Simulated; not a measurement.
## Calculated with an electronic-structure code: Te2W, relaxation

input.yaml:

```yaml
crystal:
  lattice:
    - [6.302179, 0.0, 0.0]
    - [0.0, 3.50723, 0.0]
    - [0.0, 0.0, 14.115195]
  atoms:
    - { symbol: W, position: [0.5414, 0.0, 0.9851] }
    - { symbol: W, position: [0.4586, 0.5, 0.4851] }
    - { symbol: W, position: [0.9005, 0.5, 0.0] }
    - { symbol: W, position: [0.0995, 0.0, 0.5] }
    - { symbol: Te, position: [0.2941, 0.5, 0.0965] }
    - { symbol: Te, position: [0.7059, 0.0, 0.5965] }
    - { symbol: Te, position: [0.3559, 0.0, 0.3449] }
    - { symbol: Te, position: [0.6441, 0.5, 0.8449] }
    - { symbol: Te, position: [0.8517, 0.5, 0.3893] }
    - { symbol: Te, position: [0.1483, 0.0, 0.8893] }
    - { symbol: Te, position: [0.8002, 0.0, 0.14] }
    - { symbol: Te, position: [0.1998, 0.5, 0.64] }
  symmetry: { tolerance: 0.0003 }
kpoints:
  mp_grid: { grid: [4, 7, 2], shift: [0, 0, 0] }
magnetization:
  spin_polarized: false
scf:
  occupations: { method: fermi_dirac, width: 0.0199 }
  lower_state_search: "off"
hamiltonian:
  pseudopotentials: { kind: paw }
  xc: r2scan
basis:
  ecutwfc: 500
  fft_grid_basis: typed
relax:
  max_steps: 60
  cell: { p_target: 0.0 }
  f_tol: 0.03
output:
  forces: true
  stress: true
  eigenvalues: true
  populations: true
  elf: true
  write_potential: true
  volumetric_format: npy
  dos:
    e_range: [-12, 8]
    de: 0.05
    projected: { site_lists: { Te: [Te], W: [W] } }
  bader: false
checkpoint:
  read: saved_state
```

The command:

```bash
dft run input.yaml --threads 2 --pin off --max-ram 3584MiB --backend cpu --events-out ev --progress --plain --runs-dir out
```

Origin of the cell: a database entry, scaled a little.

The saved state is a converged single point of the same cell.

Steps («new basis» is an SCF on plane waves selected anew at the same cell):

```tsv
step	ΔF (meV/atom)	max force component (eV/Å)	P (GPa)	volume (Å³)	SCF iterations	step was
1	0.0	0.308	0.38	311.99	7	accepted
2	19.7	0.895	1.37	338.16	8	rejected
3	-7.2	0.050	0.19	322.25	11	accepted
4	-8.6	0.047	0.18	327.06	7	accepted
5	-9.4	0.089	-0.09	334.99	8	accepted
6	-9.5	0.071	0.03	335.05	7	accepted
7	-9.6	0.026	-0.01	332.95	7	accepted
8	-9.7	0.008	-0.01	333.90	8	accepted
9	-10.2	0.008	0.00	333.90	7	new basis
```

The starting structure.

Space group Pmn2_1 (No. 31); the run's cell has a = 6.302 Å, b = 3.507 Å, c = 14.115 Å, α = 90.00°, β = 90.00°, γ = 90.00°. Shortest distances: Te–W 2.72 Å, W–W 2.87 Å, Te–Te 3.51 Å.

The relaxed structure.

Space group Pmn2_1 (No. 31); the run's cell has a = 6.317 Å, b = 3.503 Å, c = 15.088 Å, α = 90.00°, β = 90.00°, γ = 90.00°. Shortest distances: Te–W 2.71 Å, W–W 2.86 Å, Te–Te 3.50 Å.

```xyz
12
Lattice="6.3174 0.0000 0.0000 0.0000 3.5030 0.0000 0.0000 0.0000 15.0880" Properties=species:S:1:pos:R:3 pbc="T T T"
W     3.4994    0.0000   14.8824
W     2.8181    1.7515    7.3384
W     5.7507    1.7515   -0.0170
W     0.5668    0.0000    7.5270
Te    1.9257    1.7515    1.3551
Te    4.3918    0.0000    8.8991
Te    2.2126    0.0000    5.3622
Te    4.1048    1.7515   12.9062
Te    5.3106    1.7515    5.9675
Te    1.0068    0.0000   13.5115
Te    5.1475    0.0000    1.9590
Te    1.1699    1.7515    9.5030
```

```
Free energy lowered by  : 10.2 meV/atom
Volume change           : 7.02 %
Final pressure          : 0.00 GPa
Relaxation steps listed : 9
Gap on the mesh         : none (metal)
```

Caveats: no moments, though an odd count or open d shells may carry them; no spin-orbit coupling, though heavy elements are present; the relaxation held the start's symmetry, so the end may be a saddle point.

It ran for 21 min on 2 threads of Arm Neoverse V1, on a shared host, peak memory 1.7 GiB, from a saved density.
